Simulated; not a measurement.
**Zr₂Au: stiffness from a series of strains**

```
CELL_PARAMETERS angstrom
-1.63600 1.63600 5.75000
1.63600 -1.63600 5.75000
1.63600 1.63600 -5.75000
ATOMIC_POSITIONS crystal
Zr 0.34000 0.34000 0.00000
Zr 0.66000 0.66000 0.00000
Au 0.00000 0.00000 0.00000
```

Atom numbers follow the list: Zr1, Zr2, Au3.

The cell is COD entry 1510330, as deposited and not checked against the literature; nothing was relaxed.

Spin polarisation is left out, and whether a magnetic state lies lower isn't shown here.

No spin–orbit coupling, which matters for the heavy atoms here.

The calculation used DFT, PBEsol, all-electron LAPW, scalar-relativistic.

Sampling and basis: a Γ-centred 17×17×17 k mesh, Fermi–Dirac smearing of 0.05 eV, basis error target 0.5 meV/atom, no spin polarisation.

The strain is applied along the Cartesian axes of the cell as listed (the other components stay zero). Fractional coordinates are held (clamped ions).

σ is the change of stress from the unstrained cell, whose pressure is -0.14 GPa (positive in compression); in σ tension is positive, so slopes are stress–strain coefficients at that pressure. In a metal the k mesh adds noise.

Only quantities that a quadratic follows smoothly over the whole series are listed; rougher ones are left out.

```csv
εxx = εyy,σzz (GPa),σxx (GPa)
-0.0200,-5.40,-5.88
-0.0100,-2.55,-2.84
0.0000,0.00,0.00
0.0200,4.31,5.07
```

**Question.** Fit the series and read off the stiffness at zero strain.

**Answer.** Least-squares fits y = p0 + p1 x + p2 x² to the rows give σzz (GPa): p1 = 243, p2 = -1400; σxx (GPa): p1 = 274, p2 = -1000. So C13 + C23 = 243 GPa and C11 + C12 = 274 GPa, for these axes.

**Question.** One run, at εxx = εyy = 0.0100, is withheld. Predict its row.

**Answer.** The fits give 2.29, 2.64; the run gave 2.28, 2.63.

Run times: 5 timed runs behind this (inputs of 3 atoms) needed 6.7 to 9 min of wall time each (median 7.5 min), on one thread of Arm Neoverse V1 or Intel Xeon Platinum 8259CL (Skylake/Cascade Lake). Launch command: `dft run input.yaml --threads 1 --pin off --max-ram 4096MiB --backend cpu --events-out ev --progress --plain --runs-dir out`. The hosts were shared, so the times are rough. The program was a development build.
